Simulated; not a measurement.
TaRu: symmetry broken, then relaxed

Theory: DFT PBEsol, scalar-relativistic, plane waves, PAW. The runs took a 420 eV cutoff, a Γ-centred 10×8×8 mesh and Gaussian smearing (0.15 eV). Spin–orbit coupling is left out, which can shift energies with elements as heavy as these. No spin polarisation. Energies are free energies at this smearing, counted from the undisturbed cell; pressure is positive in compression.

The starting cell (relaxed at this level; it needn't be the usual structure):

```yaml
crystal:
  lattice:
    - [0.00000, 0.00000, -3.38723]
    - [3.02346, 3.02346, 0.00000]
    - [3.02346, -3.02346, 0.00000]
  atoms:
    - { symbol: Ta, position: [0.50000, 0.50000, 0.00000] }
    - { symbol: Ta, position: [0.50000, 0.00000, 0.50000] }
    - { symbol: Ru, position: [0.00000, 0.00000, 0.00000] }
    - { symbol: Ru, position: [0.00000, 0.50000, 0.50000] }
```

The atoms are displaced (Å, in the unstrained cell):

| atom | ux | uy | uz |
| --- | --- | --- | --- |
| Ta1 | -0.261 | -0.427 | -0.106 |
| Ta2 | 0.261 | 0.427 | 0.106 |
| Ru3 | -0.489 | 0.104 | 0.335 |
| Ru4 | 0.489 | -0.104 | -0.335 |

Cell and atoms are then relaxed.

Task: Does the relaxation return to the undisturbed structure?

Result: No. It ends 20.6 meV/atom below it. The disturbance itself cost 1459.8 meV/atom. The final space group reads Cmmm (tolerance 0.05 Å) and the volume changes by 0.00 %.

Final structure:

```xyz
4
Lattice="0.0000 0.0000 -3.0125 3.3730 3.0473 0.0000 3.3730 -3.0473 0.0000" Properties=species:S:1:pos:R:3 pbc="T T T"
Ta    1.6865    1.4399   -1.5062
Ta    1.6865   -1.4399   -1.5063
Ru    6.6079    0.0000   -3.0125
Ru    3.5112    0.0000    0.0000
```

The relaxation, step by step (energy from the first step; small jumps at an unchanged geometry come where the plane waves are selected anew for the new cell):

| step | ΔE (meV/atom) | largest force component (eV/Å) | pressure (GPa) |
| --- | --- | --- | --- |
| 1 | 0.0 | 5.288 | 39.52 |
| 2 | -854.6 | 2.314 | 0.88 |
| 3 | -1185.8 | 1.699 | 0.89 |
| 4 | -1387.6 | 0.872 | 4.79 |
| 5 | -1464.4 | 0.257 | -1.21 |
| 6 | -1461.7 | 0.400 | -0.67 |
| 7 | -1478.1 | 0.074 | -0.31 |
| 8 | -1478.8 | 0.061 | 0.04 |
| 9 | -1479.1 | 0.003 | 0.04 |
| 10 | -1479.1 | 0.003 | -0.02 |
| 11 | -1480.4 | 0.003 | 0.14 |
| 12 | -1480.4 | 0.002 | 0.00 |
| 13 | -1480.4 | 0.002 | 0.00 |

Frames along the relaxation (Å, eV/Å):

```xyz
4
Lattice="0.000 0.000 -3.387 3.023 3.023 0.000 3.023 -3.023 0.000" Properties=species:S:1:pos:R:3:forces:R:3 pbc="T T T" step=1
Ta    1.251    1.084   -1.799    3.494    5.211    0.398
Ta    1.772   -1.084   -1.588   -3.494   -5.211   -0.398
Ru   -0.489    0.104    0.335    5.288   -1.444   -0.656
Ru    3.513   -0.104   -0.335   -5.288    1.444    0.656
4
Lattice="-0.048 0.009 -3.358 3.093 3.125 0.035 3.145 -3.177 0.050" Properties=species:S:1:pos:R:3:forces:R:3 pbc="T T T" step=2
Ta    1.388    1.230   -1.756    1.503    2.125    0.062
Ta    1.683   -1.247   -1.559   -1.503   -2.125   -0.062
Ru   -0.380    0.080    0.272    2.314   -0.526   -0.453
Ru    3.499   -0.106   -0.229   -2.314    0.526    0.453
4
Lattice="-0.059 0.035 -3.200 3.098 3.149 0.022 3.139 -3.191 0.085" Properties=species:S:1:pos:R:3:forces:R:3 pbc="T T T" step=3
Ta    1.480    1.329   -1.670    0.592    1.145   -0.087
Ta    1.579   -1.314   -1.477   -0.592   -1.145    0.087
Ru   -0.283    0.036    0.197    1.699   -0.401   -0.821
Ru    3.402   -0.056   -0.144   -1.699    0.401    0.821
4
Lattice="-0.038 0.053 -3.038 3.172 3.173 -0.013 3.176 -3.177 0.081" Properties=species:S:1:pos:R:3:forces:R:3 pbc="T T T" step=4
Ta    1.570    1.425   -1.607   -0.231    0.872    0.231
Ta    1.566   -1.374   -1.398    0.231   -0.872   -0.231
Ru   -0.195   -0.029    0.106    0.354    0.240   -0.668
Ru    3.369    0.027   -0.072   -0.354   -0.240    0.668
4
Lattice="0.011 0.043 -3.003 3.328 3.141 -0.048 3.298 -3.112 0.029" Properties=species:S:1:pos:R:3:forces:R:3 pbc="T T T" step=5
Ta    1.647    1.521   -1.565    0.137   -0.144    0.161
Ta    1.677   -1.463   -1.448   -0.137    0.144   -0.161
Ru   -0.113   -0.026   -0.004   -0.257    0.055    0.082
Ru    3.426    0.041   -0.005    0.257   -0.055   -0.082
4
Lattice="-0.003 0.010 -2.980 3.480 3.026 -0.006 3.447 -2.994 0.012" Properties=species:S:1:pos:R:3:forces:R:3 pbc="T T T" step=6
Ta    1.745    1.418   -1.499   -0.012    0.195   -0.014
Ta    1.716   -1.392   -1.478    0.012   -0.195    0.014
Ru   -0.186   -0.001    0.011    0.400   -0.007   -0.080
Ru    3.650    0.017   -0.008   -0.400    0.007    0.080
4
Lattice="0.005 0.015 -3.007 3.381 3.074 -0.018 3.353 -3.046 0.009" Properties=species:S:1:pos:R:3:forces:R:3 pbc="T T T" step=7
Ta    1.688    1.464   -1.529    0.022   -0.074    0.053
Ta    1.684   -1.434   -1.483   -0.022    0.074   -0.053
Ru   -0.138   -0.010    0.001    0.004    0.051    0.018
Ru    3.505    0.024   -0.005   -0.004   -0.051   -0.018
4
Lattice="0.002 0.006 -3.014 3.381 3.050 -0.008 3.366 -3.035 0.004" Properties=species:S:1:pos:R:3:forces:R:3 pbc="T T T" step=8
Ta    1.690    1.441   -1.518    0.030    0.061    0.023
Ta    1.686   -1.427   -1.498   -0.030   -0.061   -0.023
Ru   -0.139    0.001    0.002   -0.009   -0.041   -0.005
Ru    3.513    0.007   -0.003    0.009    0.041    0.005
4
Lattice="0.000 0.000 -3.015 3.369 3.049 -0.001 3.366 -3.046 0.000" Properties=species:S:1:pos:R:3:forces:R:3 pbc="T T T" step=9
Ta    1.685    1.441   -1.508    0.001    0.003    0.001
Ta    1.683   -1.439   -1.507   -0.001   -0.003   -0.001
Ru   -0.138    0.000    0.000   -0.003   -0.002   -0.002
Ru    3.505    0.002   -0.001    0.003    0.002    0.002
4
Lattice="0.000 0.000 -3.014 3.367 3.049 0.000 3.367 -3.049 0.000" Properties=species:S:1:pos:R:3:forces:R:3 pbc="T T T" step=10
Ta    1.684    1.440   -1.507    0.000    0.003    0.000
Ta    1.684   -1.440   -1.507    0.000   -0.003    0.000
Ru   -0.138    0.000    0.000    0.001    0.000    0.000
Ru    3.506    0.000    0.000   -0.001    0.000    0.000
4
Lattice="0.000 0.000 -3.014 3.367 3.049 0.000 3.367 -3.049 0.000" Properties=species:S:1:pos:R:3:forces:R:3 pbc="T T T" step=11
Ta    1.684    1.440   -1.507    0.000    0.003    0.000
Ta    1.684   -1.440   -1.507    0.000   -0.003    0.000
Ru   -0.138    0.000    0.000   -0.002    0.000    0.000
Ru    3.506    0.000    0.000    0.002    0.000    0.000
4
Lattice="0.000 0.000 -3.013 3.373 3.047 0.000 3.373 -3.047 0.000" Properties=species:S:1:pos:R:3:forces:R:3 pbc="T T T" step=12
Ta    1.687    1.440   -1.506    0.000   -0.001    0.000
Ta    1.686   -1.440   -1.506    0.000    0.001    0.000
Ru   -0.138    0.000    0.000   -0.002    0.000    0.000
Ru    3.511    0.000    0.000    0.002    0.000    0.000
4
Lattice="0.000 0.000 -3.013 3.373 3.047 0.000 3.373 -3.047 0.000" Properties=species:S:1:pos:R:3:forces:R:3 pbc="T T T" step=13
Ta    1.687    1.440   -1.506    0.000   -0.001    0.000
Ta    1.686   -1.440   -1.506    0.000    0.001    0.000
Ru   -0.138    0.000    0.000   -0.002    0.000    0.000
Ru    3.511    0.000    0.000    0.002    0.000    0.000
```

Wall time of the runs with 4 atoms in the input, where recorded: PBEsol single point (2 runs), 8.7 to 47 s each; PBEsol cell relaxation, 5.9 min. They ran on one thread of Arm Neoverse V1. Launch command: `dft run input.yaml --threads 1 --pin off --max-ram 2560MiB --backend cpu --events-out ev --progress --plain --runs-dir out`. This isn't a like-for-like benchmark. The hosts were shared, and the program was a development build.
